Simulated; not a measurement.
## SnP: projected DOS by orbital

```xyz
2
Lattice="-1.9155 1.9155 2.9815 1.9155 -1.9155 2.9815 1.9155 1.9155 -2.9815" Properties=species:S:1:pos:R:3 pbc="T T T"
Sn    0.0000    0.0000    0.0000
P     0.0000    0.0000    2.5522
```

Atoms are numbered in the order listed.

The cell is COD entry 4343767, as deposited and not checked against the literature; nothing was relaxed.

No spin–orbit coupling, which matters for the heavy atoms here.

All numbers below come from DFT, PBE, all-electron LAPW, scalar-relativistic.

The runs use a Γ-centred 13×13×13 k mesh, Fermi–Dirac smearing of 0.05 eV, basis error target 0.5 meV/atom, no spin polarisation.

States per eV for one atom of each kind, in 0.4 eV bins named by their centres, from the Fermi level, projected on a minimal set of Löwdin-orthogonalised atomic shells; orbitals are real harmonics on the Cartesian axes, equal curves share a column, and empty bins are left out, as is all above 2.7 eV, near the top of the computed bands.

Sn1 5p:

```
# E all pz px=py
-13.1 0.01 0.00 0.00
-12.7 0.04 0.01 0.02
-12.3 0.08 0.02 0.03
-11.9 0.11 0.03 0.04
-11.5 0.15 0.04 0.05
-11.1 0.22 0.06 0.08
-10.7 0.27 0.08 0.10
-10.3 0.18 0.06 0.06
-9.9 0.02 0.01 0.00
-8.3 0.02 0.00 0.01
-7.9 0.04 0.01 0.02
-7.5 0.07 0.02 0.03
-7.1 0.07 0.03 0.02
-6.7 0.05 0.02 0.02
-6.3 0.05 0.01 0.02
-5.9 0.03 0.01 0.01
-5.5 0.09 0.00 0.04
-5.1 0.22 0.06 0.08
-4.7 0.28 0.09 0.09
-4.3 0.29 0.10 0.10
-3.9 0.34 0.11 0.11
-3.5 0.38 0.13 0.12
-3.1 0.40 0.14 0.13
-2.7 0.38 0.15 0.11
-2.3 0.36 0.15 0.10
-1.9 0.30 0.13 0.08
-1.5 0.27 0.11 0.08
-1.1 0.18 0.07 0.06
-0.7 0.21 0.09 0.06
-0.3 0.17 0.05 0.06
0.1 0.18 0.05 0.07
0.5 0.21 0.05 0.08
0.9 0.32 0.07 0.12
1.3 0.10 0.02 0.04
1.7 0.21 0.12 0.04
2.1 0.50 0.28 0.11
2.5 0.73 0.28 0.22
```

P2 3p:

```
# E all pz px=py
-12.7 0.01 0.00 0.00
-12.3 0.02 0.01 0.01
-11.9 0.03 0.01 0.01
-11.5 0.03 0.01 0.01
-11.1 0.04 0.01 0.01
-10.7 0.03 0.01 0.01
-10.3 0.02 0.01 0.01
-8.3 0.10 0.03 0.04
-7.9 0.27 0.07 0.10
-7.5 0.35 0.11 0.12
-7.1 0.29 0.11 0.09
-6.7 0.21 0.07 0.07
-6.3 0.16 0.05 0.06
-5.9 0.11 0.03 0.04
-5.5 0.16 0.03 0.07
-5.1 0.30 0.08 0.11
-4.7 0.39 0.13 0.13
-4.3 0.41 0.14 0.14
-3.9 0.52 0.17 0.18
-3.5 0.65 0.22 0.21
-3.1 0.76 0.26 0.25
-2.7 0.79 0.30 0.24
-2.3 0.85 0.34 0.25
-1.9 0.80 0.31 0.25
-1.5 0.82 0.29 0.26
-1.1 0.46 0.10 0.18
-0.7 0.28 0.14 0.07
-0.3 0.16 0.05 0.06
0.1 0.19 0.05 0.07
0.5 0.26 0.04 0.11
0.9 0.42 0.06 0.18
1.3 0.11 0.02 0.05
1.7 0.07 0.03 0.02
2.1 0.15 0.08 0.03
2.5 0.24 0.12 0.06
```

Sn1 5s:

```
# E all
-13.1 0.04
-12.7 0.08
-12.3 0.10
-11.9 0.10
-11.5 0.11
-11.1 0.12
-10.7 0.11
-10.3 0.07
-9.9 0.01
-8.3 0.12
-7.9 0.37
-7.5 0.52
-7.1 0.40
-6.7 0.28
-6.3 0.19
-5.9 0.11
-5.5 0.09
-5.1 0.07
-4.7 0.07
-4.3 0.06
-3.9 0.06
-3.5 0.05
-3.1 0.05
-2.7 0.05
-2.3 0.05
-1.9 0.06
-1.5 0.07
-1.1 0.09
-0.7 0.12
-0.3 0.11
0.1 0.13
0.5 0.16
0.9 0.24
1.3 0.07
1.7 0.02
2.1 0.03
2.5 0.05
```

P2 3s:

```
# E all
-13.1 0.05
-12.7 0.12
-12.3 0.17
-11.9 0.23
-11.5 0.31
-11.1 0.49
-10.7 0.74
-10.3 0.71
-9.9 0.15
-8.3 0.01
-7.9 0.04
-7.5 0.08
-7.1 0.11
-6.7 0.11
-6.3 0.10
-5.9 0.07
-5.5 0.05
-5.1 0.04
-4.7 0.04
-4.3 0.04
-3.9 0.04
-3.5 0.04
-3.1 0.04
-2.7 0.03
-2.3 0.03
-1.9 0.03
-1.5 0.03
-1.1 0.02
-0.7 0.02
-0.3 0.02
0.1 0.03
0.5 0.04
0.9 0.09
1.3 0.04
1.7 0.04
2.1 0.09
2.5 0.12
```

Run time: the run behind this (2 atoms in its input) took 76 s of wall time on one thread of Arm Neoverse V2, with a peak memory of 0.54 GiB. The command was `dft run input.yaml --threads 1 --pin off --max-ram 2048MiB --backend cpu --events-out ev --progress --plain --runs-dir out`. The host was shared, and the program was a development build.
